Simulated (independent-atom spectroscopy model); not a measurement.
## Li₂H₂Pt: core-loss edges

Material: Li₂H₂Pt, density 7.167 g/cm³ (from a DFT-relaxed cell). Simulated for a thin specimen: atoms × partial cross section (first Born approximation, Dirac-Hartree-Slater continuum), single scattering, no white lines or giant resonances. Listed are K, p, d and f edges from 35 to 3200 eV; where a pair is split by more than 0.35 of the window only the lower edge is given, and overlap of windows is ignored.

Conditions: 80 keV beam, collection semi-angle 50 mrad, window 100 eV.

```
edge (eV)  assignment  relative intensity  cross section (b)
       52     Pt O2,3                75.3             198000
       55        Li K               100.0             131000
       71     Pt N6,7                24.9              65500
      315     Pt N4,5                 2.4               6370
      519       Pt N3                0.65               1690
     2122       Pt M5                0.13                350
     2645       Pt M3               0.032               84.3
```

No peak is listed for H: its lines are not excited, lie outside the range or fall under the cut.
